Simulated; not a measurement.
**Al2O3: shifting one sublattice**

The task, for Al2O3: measure how stiffly every Al atom is held.

Program: an electronic-structure code. Level of theory: DFT LDA, scalar-relativistic, plane waves, PAW. These are calculated values, not measurements.

1 further run of the same task is left out (set aside as unsound or not needed). Runs told in other sessions of the task aren't counted.

### Step 1. The system as given

It takes space group C2/c (No. 15, monoclinic). Conventional cell: a = 8.660 Å, b = 5.690 Å, c = 5.049 Å, α = 90.00°, β = 114.24°, γ = 90.00°. Around Al (site symmetry 1) lie 5 O at 1.75 to 1.96 Å. Around O (site symmetry 1) lie 3 Al at 1.75 to 1.86 Å. O (site symmetry 2) is surrounded by 4 Al at 1.86 to 1.96 Å.

Structure file:

```cif
data_structure
_symmetry_space_group_name_H-M 'P 1'
_symmetry_Int_Tables_number 1
_cell_length_a 5.1812
_cell_length_b 5.1812
_cell_length_c 5.0489
_cell_angle_alpha 110.065
_cell_angle_beta 110.065
_cell_angle_gamma 66.614
_cell_volume 113.44
loop_
_atom_site_label
_atom_site_type_symbol
_atom_site_fract_x
_atom_site_fract_y
_atom_site_fract_z
_atom_site_occupancy
Al1 Al 0.07330 0.25662 0.58063 1
Al2 Al 0.92670 0.74338 0.41937 1
Al3 Al 0.25662 0.07330 0.08063 1
Al4 Al 0.74338 0.92670 0.91937 1
O1 O 0.17676 0.39511 0.34936 1
O2 O 0.04240 0.95760 0.25000 1
O3 O 0.60489 0.82324 0.15064 1
O4 O 0.82324 0.60489 0.65064 1
O5 O 0.95760 0.04240 0.75000 1
O6 O 0.39511 0.17676 0.84936 1
```

It goes back to an entry of the Materials Project, which need not be the stable form.

This cell was relaxed beforehand with the same method: volume 11.34 Å³/atom, gap on the mesh 4.71 eV.

### Step 2. Zero of energy

The reference gives a free energy of -5398.0046 eV, pressure -0.03 GPa, largest force 0.003 eV/Å and gap on the mesh 4.71 eV. It was computed beforehand with the settings of the runs below.

### Step 3. Next: shifting one sublattice

Every Al atom is moved by x along the Cartesian unit vector (-0.909, -0.143, 0.391); the cell and all other atoms stay fixed. Forces below are components along that vector, summed over the moved atoms.

### Step 4. x = -0.200 Å

input.yaml

```yaml
crystal:
  lattice:
    - [4.3300188036, -2.8451141694, 0.0306957305]
    - [4.3300188036, 2.8451141694, 0.0306957305]
    - [-2.1052317471, 0.0, 4.5890081561]
  atoms:
    - { symbol: Al, position: [0.085091623, 0.2784401801, 0.563370936] }
    - { symbol: Al, position: [0.938483367, 0.7652092513, 0.4021175556] }
    - { symbol: Al, position: [0.2684029594, 0.0951288437, 0.063370936] }
    - { symbol: Al, position: [0.7551720306, 0.9485205877, 0.9021175556] }
    - { symbol: O, position: [0.1767644091, 0.3951138003, 0.3493602778] }
    - { symbol: O, position: [0.0423956569, 0.9576043431, 0.25] }
    - { symbol: O, position: [0.6048861997, 0.8232355909, 0.1506397222] }
    - { symbol: O, position: [0.8232355909, 0.6048861997, 0.6506397222] }
    - { symbol: O, position: [0.9576043431, 0.0423956569, 0.75] }
    - { symbol: O, position: [0.3951138003, 0.1767644091, 0.8493602778] }
basis:
  ecutwfc: 420
kpoints:
  mp_grid: { grid: [6, 6, 6] }
hamiltonian:
  xc: lda
scf:
  occupations: { method: gaussian, width: 0.05 }
output:
  forces: true
  stress: true
  eigenvalues: true
```

On the command line:

```bash
dft run input.yaml --threads 2 --pin off --max-ram 5120MiB --backend cpu --events-out ev --progress --plain --runs-dir out
```

Output, cut to the lines that bear on the results:

```text
Warning: RAYON_NUM_THREADS=2 ignored (pool sized by the plan → 2); use --threads N
[...]
Pseudopotentials: kind: paw
Pseudopotential: Al, paw, valence charge 3, recommended cutoff 420 eV (normal), Al.paw
Pseudopotential: O, paw, valence charge 6, recommended cutoff 420 eV (normal), O.paw
Functional definition: SPW92
[...]
Crystal: 10 atoms, lattice volume = 113.435 Å³
Basis set: ecut = 420 eV, 2227 PW (Γ)
Bands: 34, of which v1, the nominal top of the filled ones, is band 24 counted from 1 (23 counted from 0)
Symmetry: 1 space group operations
Space group: P1 (ITA 1), of the structure as read, at distance tolerance 4.8e-5 Å
k-points: 112 of 216 (time reversal used)
[...]
SCF iter   1: F=—  HF=-5397.139787 eV  |F-HF|=—  |Δ(HF+E_count)|=         —  Δρ=1.32e-2  dr2=1.82e-1  ethr=1.77e-3  ⟨swp⟩=6.8  Hψ=19895  notcnv=0  defer=71
[...]
SCF iter   8: F=-5397.082260 eV  HF=-5397.082260 eV  |F-HF|=7.07e-9  |Δ(HF+E_count)|=   3.59e-8  Δρ=4.10e-6  dr2=1.72e-8  ethr=2.08e-10  ⟨swp⟩=4.0  Hψ=11933  notcnv=0
[...]
SCF converged after 8 iterations
Free energy (F): -5397.082260 eV
[...]
E sigma→0 (E₀):  -5397.082260 eV
Fermi energy:    6.177181 eV
[...]
--- Forces (eV/Å), atoms counted from 1 ---
  atom   1  Al    -2.60253082    -0.29132416     1.50042973
  atom   2  Al    -2.05139794    -0.25409741     0.54052408
  atom   3  Al    -2.63318686    -0.98066443     1.53458910
  atom   4  Al    -2.06883136    -0.98406033     0.54067961
  atom   5  O      2.64615994     0.46615533    -1.55779594
  atom   6  O      1.55878620     0.42998755    -0.17115961
  atom   7  O      0.57999072     0.79188369    -0.43326582
  atom   8  O      0.77938880     0.37018933     0.02965406
[...]
--- Stress (GPa, compression-positive) ---
       11.533883      -0.759986      -7.906919
       -0.759985      -2.297567       0.397242
       -7.906921       0.397243       3.065423
  P = ⅓ Tr σ = 4.1006 GPa (41.006 kbar)
--- Band table (eV; the first three rows and the last of 112) ---
[...]
```

Run time: 11 s. Hardware: 2 threads of Oxide Virtual Turin-like (Zen 5), shared host; peak memory 0.58 GiB.

### Step 5. At x = 0.150 Å

input.yaml: that of step 4 with these lines changed.

```diff
@@ -6,6 +6,6 @@
   atoms:
-    - { symbol: Al, position: [0.085091623, 0.2784401801, 0.563370936] }
-    - { symbol: Al, position: [0.938483367, 0.7652092513, 0.4021175556] }
-    - { symbol: Al, position: [0.2684029594, 0.0951288437, 0.063370936] }
-    - { symbol: Al, position: [0.7551720306, 0.9485205877, 0.9021175556] }
+    - { symbol: Al, position: [0.0644635067, 0.2402469276, 0.5935685058] }
+    - { symbol: Al, position: [0.9178552507, 0.7270159988, 0.4323151254] }
+    - { symbol: Al, position: [0.2477748431, 0.0569355912, 0.0935685058] }
+    - { symbol: Al, position: [0.7345439143, 0.9103273352, 0.9323151254] }
     - { symbol: O, position: [0.1767644091, 0.3951138003, 0.3493602778] }
```

On the command line:

```bash
dft run input.yaml --threads 2 --pin off --max-ram 5120MiB --backend cpu --events-out ev --progress --plain --runs-dir out
```

Output, cut to the lines that bear on the results:

```text
Warning: RAYON_NUM_THREADS=2 ignored (pool sized by the plan → 2); use --threads N
[...]
[... 4 set-up lines as earlier in the session ...]
[...]
Crystal: 10 atoms, lattice volume = 113.435 Å³
Basis set: ecut = 420 eV, 2227 PW (Γ)
Bands: 34, of which v1, the nominal top of the filled ones, is band 24 counted from 1 (23 counted from 0)
[... 2 set-up lines as earlier in the session ...]
k-points: 112 of 216 (time reversal used)
[...]
SCF iter   1: F=—  HF=-5397.573803 eV  |F-HF|=—  |Δ(HF+E_count)|=         —  Δρ=1.32e-2  dr2=1.82e-1  ethr=1.77e-3  ⟨swp⟩=6.8  Hψ=19883  notcnv=0  defer=77
[...]
SCF iter   8: F=-5397.516308 eV  HF=-5397.516308 eV  |F-HF|=5.38e-9  |Δ(HF+E_count)|=   3.61e-8  Δρ=3.79e-6  dr2=1.53e-8  ethr=2.08e-10  ⟨swp⟩=4.1  Hψ=11917  notcnv=0
[...]
SCF converged after 8 iterations
Free energy (F): -5397.516308 eV
[...]
E sigma→0 (E₀):  -5397.516308 eV
Fermi energy:    6.106273 eV
[...]
--- Forces (eV/Å), atoms counted from 1 ---
  atom   1  Al     1.40213130     0.19329265    -0.38259724
  atom   2  Al     1.70975197     0.21979225    -0.90730473
  atom   3  Al     1.43515540     0.78493579    -0.39324606
  atom   4  Al     1.74564045     0.78418560    -0.93739843
  atom   5  O     -0.67101852    -0.30008383     0.04880580
  atom   6  O     -0.92932640    -0.03245863     0.00503280
  atom   7  O     -1.49054652    -0.42559739     1.19959603
  atom   8  O     -1.69247763    -0.35263531     0.91680717
[...]
--- Stress (GPa, compression-positive) ---
        6.357281      -0.420668      -4.377868
       -0.420668      -1.328085       0.217169
       -4.377870       0.217170       1.639640
  P = ⅓ Tr σ = 2.2229 GPa (22.229 kbar)
--- Band table (eV; the first three rows and the last of 112) ---
[...]
```

It took 13 s on 2 threads of Oxide Virtual Turin-like (Zen 5), shared host; peak memory 0.59 GiB.

### Step 6. Point x = -0.100 Å

input.yaml: that of step 5 with these lines changed.

```diff
@@ -6,6 +6,6 @@
   atoms:
-    - { symbol: Al, position: [0.0644635067, 0.2402469276, 0.5935685058] }
-    - { symbol: Al, position: [0.9178552507, 0.7270159988, 0.4323151254] }
-    - { symbol: Al, position: [0.2477748431, 0.0569355912, 0.0935685058] }
-    - { symbol: Al, position: [0.7345439143, 0.9103273352, 0.9323151254] }
+    - { symbol: Al, position: [0.0791978755, 0.2675278223, 0.5719988131] }
+    - { symbol: Al, position: [0.9325896195, 0.7542968935, 0.4107454327] }
+    - { symbol: Al, position: [0.2625092119, 0.0842164859, 0.0719988131] }
+    - { symbol: Al, position: [0.7492782831, 0.9376082299, 0.9107454327] }
     - { symbol: O, position: [0.1767644091, 0.3951138003, 0.3493602778] }
```

On the command line:

```bash
dft run input.yaml --threads 2 --pin off --max-ram 5120MiB --backend cpu --events-out ev --progress --plain --runs-dir out
```

Output, cut to the lines that bear on the results:

```text
[...]
SCF converged after 8 iterations
Free energy (F): -5397.797130 eV
[...]
E sigma→0 (E₀):  -5397.797130 eV
Fermi energy:    6.047887 eV
[...]
--- Forces (eV/Å), atoms counted from 1 ---
  atom   1  Al    -1.01785799    -0.14491994     0.48874767
  atom   2  Al    -0.88088752    -0.13321859     0.25978932
  atom   3  Al    -1.04784713    -0.54603695     0.50980637
  atom   4  Al    -0.91101737    -0.54418863     0.27210577
  atom   5  O      0.96335689     0.23511918    -0.46889196
  atom   6  O      0.58735333     0.15794486     0.00796999
  atom   7  O      0.40127531     0.39010842    -0.32906790
  atom   8  O      0.51643725     0.21239081    -0.09090067
[...]
--- Stress (GPa, compression-positive) ---
        2.764429      -0.185011      -1.924019
       -0.185011      -0.607268       0.094684
       -1.924020       0.094685       0.695081
  P = ⅓ Tr σ = 0.9507 GPa (9.507 kbar)
--- Band table (eV; the first three rows and the last of 112) ---
[...]
```

Run time: 12 s. Hardware: 2 threads of Oxide Virtual Turin-like (Zen 5), shared host; peak memory 0.6 GiB.

### Step 7. At x = 0.050 Å

input.yaml: that of step 6 with these lines changed.

```diff
@@ -6,6 +6,6 @@
   atoms:
-    - { symbol: Al, position: [0.0791978755, 0.2675278223, 0.5719988131] }
-    - { symbol: Al, position: [0.9325896195, 0.7542968935, 0.4107454327] }
-    - { symbol: Al, position: [0.2625092119, 0.0842164859, 0.0719988131] }
-    - { symbol: Al, position: [0.7492782831, 0.9376082299, 0.9107454327] }
+    - { symbol: Al, position: [0.0703572542, 0.2511592855, 0.5849406287] }
+    - { symbol: Al, position: [0.9237489982, 0.7379283567, 0.4236872483] }
+    - { symbol: Al, position: [0.2536685906, 0.0678479491, 0.0849406287] }
+    - { symbol: Al, position: [0.7404376618, 0.9212396931, 0.9236872483] }
     - { symbol: O, position: [0.1767644091, 0.3951138003, 0.3493602778] }
```

On the command line:

```bash
dft run input.yaml --threads 2 --pin off --max-ram 5120MiB --backend cpu --events-out ev --progress --plain --runs-dir out
```

Output, cut to the lines that bear on the results:

```text
[...]
SCF converged after 8 iterations
Free energy (F): -5397.954157 eV
[...]
E sigma→0 (E₀):  -5397.954157 eV
Fermi energy:    6.027379 eV
[...]
--- Forces (eV/Å), atoms counted from 1 ---
  atom   1  Al     0.43077399     0.07000065    -0.14202056
  atom   2  Al     0.46673416     0.07001116    -0.19945695
  atom   3  Al     0.44790557     0.27722400    -0.15010586
  atom   4  Al     0.48362631     0.28091715    -0.20974004
  atom   5  O     -0.29890534    -0.11106862     0.08090069
  atom   6  O     -0.26184558    -0.04352171    -0.02066193
  atom   7  O     -0.34815504    -0.17242688     0.28430308
  atom   8  O     -0.41263471    -0.11644825     0.17417849
[...]
--- Stress (GPa, compression-positive) ---
        0.650509      -0.045977      -0.478155
       -0.045977      -0.163444       0.023418
       -0.478156       0.023418       0.157629
  P = ⅓ Tr σ = 0.2149 GPa (2.149 kbar)
--- Band table (eV; the first three rows and the last of 112) ---
[...]
```

Wall time 13 s (2 threads of Oxide Virtual Turin-like (Zen 5), shared host); peak memory 0.58 GiB.

### Step 8. At x = 0.175 Å

input.yaml: that of step 7 with these lines changed.

```diff
@@ -6,6 +6,6 @@
   atoms:
-    - { symbol: Al, position: [0.0703572542, 0.2511592855, 0.5849406287] }
-    - { symbol: Al, position: [0.9237489982, 0.7379283567, 0.4236872483] }
-    - { symbol: Al, position: [0.2536685906, 0.0678479491, 0.0849406287] }
-    - { symbol: Al, position: [0.7404376618, 0.9212396931, 0.9236872483] }
+    - { symbol: Al, position: [0.0629900699, 0.2375188381, 0.5957254751] }
+    - { symbol: Al, position: [0.9163818139, 0.7242879093, 0.4344720947] }
+    - { symbol: Al, position: [0.2463014063, 0.0542075017, 0.0957254751] }
+    - { symbol: Al, position: [0.7330704775, 0.9075992457, 0.9344720947] }
     - { symbol: O, position: [0.1767644091, 0.3951138003, 0.3493602778] }
```

On the command line:

```bash
dft run input.yaml --threads 2 --pin off --max-ram 5120MiB --backend cpu --events-out ev --progress --plain --runs-dir out
```

Output, cut to the lines that bear on the results:

```text
[...]
SCF converged after 8 iterations
Free energy (F): -5397.320781 eV
[...]
E sigma→0 (E₀):  -5397.320781 eV
Fermi energy:    6.141795 eV
[...]
--- Forces (eV/Å), atoms counted from 1 ---
  atom   1  Al     1.70698465     0.22325932    -0.45524274
  atom   2  Al     2.12700850     0.25620069    -1.17889885
  atom   3  Al     1.73516753     0.89074347    -0.46197973
  atom   4  Al     2.16195726     0.88862271    -1.21190136
  atom   5  O     -0.73006481    -0.33757289     0.01324120
  atom   6  O     -1.15736794    -0.00599256     0.04046870
  atom   7  O     -1.89970640    -0.46186289     1.52188636
  atom   8  O     -2.13799369    -0.41005902     1.21034157
[...]
--- Stress (GPa, compression-positive) ---
        8.739378      -0.576755      -6.002656
       -0.576755      -1.783944       0.299463
       -6.002657       0.299463       2.286529
  P = ⅓ Tr σ = 3.0807 GPa (30.807 kbar)
--- Band table (eV; the first three rows and the last of 112) ---
[...]
```

Run time: 12 s. Hardware: 2 threads of Oxide Virtual Turin-like (Zen 5), shared host; peak memory 0.6 GiB.

### Step 9. x = 0.125 Å

input.yaml: that of step 8 with these lines changed.

```diff
@@ -6,6 +6,6 @@
   atoms:
-    - { symbol: Al, position: [0.0629900699, 0.2375188381, 0.5957254751] }
-    - { symbol: Al, position: [0.9163818139, 0.7242879093, 0.4344720947] }
-    - { symbol: Al, position: [0.2463014063, 0.0542075017, 0.0957254751] }
-    - { symbol: Al, position: [0.7330704775, 0.9075992457, 0.9344720947] }
+    - { symbol: Al, position: [0.0659369436, 0.2429750171, 0.5914115366] }
+    - { symbol: Al, position: [0.9193286876, 0.7297440883, 0.4301581562] }
+    - { symbol: Al, position: [0.24924828, 0.0596636807, 0.0914115366] }
+    - { symbol: Al, position: [0.7360173512, 0.9130554247, 0.9301581562] }
     - { symbol: O, position: [0.1767644091, 0.3951138003, 0.3493602778] }
```

On the command line:

```bash
dft run input.yaml --threads 2 --pin off --max-ram 5120MiB --backend cpu --events-out ev --progress --plain --runs-dir out
```

Output, cut to the lines that bear on the results:

```text
Warning: RAYON_NUM_THREADS=2 ignored (pool sized by the plan → 2); use --threads N
[...]
[... 4 set-up lines as earlier in the session ...]
[...]
Crystal: 10 atoms, lattice volume = 113.435 Å³
Basis set: ecut = 420 eV, 2227 PW (Γ)
Bands: 34, of which v1, the nominal top of the filled ones, is band 24 counted from 1 (23 counted from 0)
[... 2 set-up lines as earlier in the session ...]
k-points: 112 of 216 (time reversal used)
[...]
SCF iter   1: F=—  HF=-5397.731203 eV  |F-HF|=—  |Δ(HF+E_count)|=         —  Δρ=1.32e-2  dr2=1.82e-1  ethr=1.77e-3  ⟨swp⟩=6.8  Hψ=19913  notcnv=0  defer=59
[...]
SCF iter   8: F=-5397.673736 eV  HF=-5397.673736 eV  |F-HF|=4.99e-9  |Δ(HF+E_count)|=   3.45e-8  Δρ=3.69e-6  dr2=1.47e-8  ethr=2.08e-10  ⟨swp⟩=4.1  Hψ=11911  notcnv=0
[...]
SCF converged after 8 iterations
Free energy (F): -5397.673736 eV
[...]
E sigma→0 (E₀):  -5397.673736 eV
Fermi energy:    6.071718 eV
[...]
--- Forces (eV/Å), atoms counted from 1 ---
  atom   1  Al     1.12918274     0.16346522    -0.31870512
  atom   2  Al     1.34259774     0.18255559    -0.67921368
  atom   3  Al     1.16247881     0.66875787    -0.33108159
  atom   4  Al     1.37666221     0.66936345    -0.70517995
  atom   5  O     -0.60046771    -0.25819315     0.07531803
  atom   6  O     -0.73130802    -0.04847918    -0.01613921
  atom   7  O     -1.13642731    -0.37702162     0.91887529
  atom   8  O     -1.30294399    -0.29420761     0.67139652
[...]
--- Stress (GPa, compression-positive) ---
        4.370438      -0.290418      -3.021412
       -0.290418      -0.934559       0.149210
       -3.021413       0.149211       1.112561
  P = ⅓ Tr σ = 1.5161 GPa (15.161 kbar)
--- Band table (eV; the first three rows and the last of 112) ---
[...]
```

It took 14 s on 2 threads of Oxide Virtual Turin-like (Zen 5), shared host; peak memory 0.59 GiB.

### Step 10. Point x = 0.075 Å

input.yaml: that of step 9 with these lines changed.

```diff
@@ -6,6 +6,6 @@
   atoms:
-    - { symbol: Al, position: [0.0659369436, 0.2429750171, 0.5914115366] }
-    - { symbol: Al, position: [0.9193286876, 0.7297440883, 0.4301581562] }
-    - { symbol: Al, position: [0.24924828, 0.0596636807, 0.0914115366] }
-    - { symbol: Al, position: [0.7360173512, 0.9130554247, 0.9301581562] }
+    - { symbol: Al, position: [0.0688838174, 0.248431196, 0.587097598] }
+    - { symbol: Al, position: [0.9222755614, 0.7352002672, 0.4258442176] }
+    - { symbol: Al, position: [0.2521951538, 0.0651198596, 0.087097598] }
+    - { symbol: Al, position: [0.738964225, 0.9185116036, 0.9258442176] }
     - { symbol: O, position: [0.1767644091, 0.3951138003, 0.3493602778] }
```

On the command line:

```bash
dft run input.yaml --threads 2 --pin off --max-ram 5120MiB --backend cpu --events-out ev --progress --plain --runs-dir out
```

Output, cut to the lines that bear on the results:

```text
[...]
SCF converged after 8 iterations
Free energy (F): -5397.889765 eV
[...]
E sigma→0 (E₀):  -5397.889765 eV
Fermi energy:    6.036153 eV
[...]
--- Forces (eV/Å), atoms counted from 1 ---
  atom   1  Al     0.65031512     0.10214980    -0.20213103
  atom   2  Al     0.72823290     0.10728631    -0.33049818
  atom   3  Al     0.67478876     0.41308790    -0.21292668
  atom   4  Al     0.75235630     0.41598660    -0.34623016
  atom   5  O     -0.41673017    -0.16318019     0.09350764
  atom   6  O     -0.40293103    -0.05322475    -0.02640380
  atom   7  O     -0.57040157    -0.24904967     0.46495347
  atom   8  O     -0.66824332    -0.17573577     0.30457833
[...]
--- Stress (GPa, compression-positive) ---
        1.527498      -0.103706      -1.078197
       -0.103706      -0.349402       0.052920
       -1.078198       0.052920       0.378908
  P = ⅓ Tr σ = 0.5190 GPa (5.190 kbar)
--- Band table (eV; the first three rows and the last of 112) ---
[...]
```

Run time: 18 s. Hardware: 2 threads of Oxide Virtual Turin-like (Zen 5), shared host; peak memory 0.59 GiB.

### Step 11. At x = 0.025 Å

input.yaml: that of step 10 with these lines changed.

```diff
@@ -6,6 +6,6 @@
   atoms:
-    - { symbol: Al, position: [0.0688838174, 0.248431196, 0.587097598] }
-    - { symbol: Al, position: [0.9222755614, 0.7352002672, 0.4258442176] }
-    - { symbol: Al, position: [0.2521951538, 0.0651198596, 0.087097598] }
-    - { symbol: Al, position: [0.738964225, 0.9185116036, 0.9258442176] }
+    - { symbol: Al, position: [0.0718306911, 0.2538873749, 0.5827836595] }
+    - { symbol: Al, position: [0.9252224351, 0.7406564461, 0.4215302791] }
+    - { symbol: Al, position: [0.2551420275, 0.0705760385, 0.0827836595] }
+    - { symbol: Al, position: [0.7419110987, 0.9239677825, 0.9215302791] }
     - { symbol: O, position: [0.1767644091, 0.3951138003, 0.3493602778] }
```

On the command line:

```bash
dft run input.yaml --threads 2 --pin off --max-ram 5120MiB --backend cpu --events-out ev --progress --plain --runs-dir out
```

Output, cut to the lines that bear on the results:

```text
[...]
SCF converged after 7 iterations
Free energy (F): -5397.992085 eV
[...]
E sigma→0 (E₀):  -5397.992085 eV
Fermi energy:    6.021823 eV
[...]
--- Forces (eV/Å), atoms counted from 1 ---
  atom   1  Al     0.21569716     0.03679008    -0.07573406
  atom   2  Al     0.22655891     0.03354072    -0.09097522
  atom   3  Al     0.22448079     0.13814909    -0.08015031
  atom   4  Al     0.23526446     0.14234182    -0.09594623
  atom   5  O     -0.16019140    -0.05655869     0.05067465
  atom   6  O     -0.12928069    -0.02656856    -0.01104888
  atom   7  O     -0.16018541    -0.08907568     0.13024496
  atom   8  O     -0.19200786    -0.05766542     0.07382621
[...]
--- Stress (GPa, compression-positive) ---
        0.127030      -0.011482      -0.119732
       -0.011482      -0.051015       0.005830
       -0.119732       0.005831       0.026879
  P = ⅓ Tr σ = 0.0343 GPa (0.343 kbar)
--- Band table (eV; the first three rows and the last of 112) ---
[...]
```

It took 15 s on 2 threads of Oxide Virtual Turin-like (Zen 5), shared host; peak memory 0.59 GiB.

### Step 12. Results of the scan

The scan, with free energies counted from the undisturbed cell:

| x (Å) | ΔE (meV/cell) | force on the moved atoms (eV/Å) | pressure (GPa) | gap on the mesh (eV) |
| --- | --- | --- | --- | --- |
| -0.200 | 922.3 | 10.475 | 4.1 | 4.27 |
| -0.100 | 207.5 | 4.301 | 1.0 | 4.63 |
| 0.000 | 0.0 | 0.000 | 0.0 | 4.71 |
| 0.025 | 12.5 | -1.004 | 0.0 | 4.71 |
| 0.050 | 50.5 | -2.037 | 0.2 | 4.69 |
| 0.075 | 114.8 | -3.126 | 0.5 | 4.66 |
| 0.125 | 330.9 | -5.592 | 1.5 | 4.56 |
| 0.150 | 488.3 | -7.029 | 2.2 | 4.47 |
| 0.175 | 683.8 | -8.646 | 3.1 | 4.37 |

Not run, since symmetry makes them alike: 0.200 repeats -0.200, -0.150 repeats 0.150, 0.100 repeats -0.100, -0.050 repeats 0.050. Energy, pressure and gap are the same there.

### Step 13. What came out

```
                                                        quantity                                       value
force constant along x, from the points at -0.100, 0 and 0.025 Å  40.74 eV/Å² for the 4 moved atoms together
```

Near the site the force constant is 40.74 eV/Å² for the 4 atoms together, 10.19 on average. The undisturbed cell stays the lowest of the sampled points. The gap on the mesh stays between 4.27 and 4.71 eV.
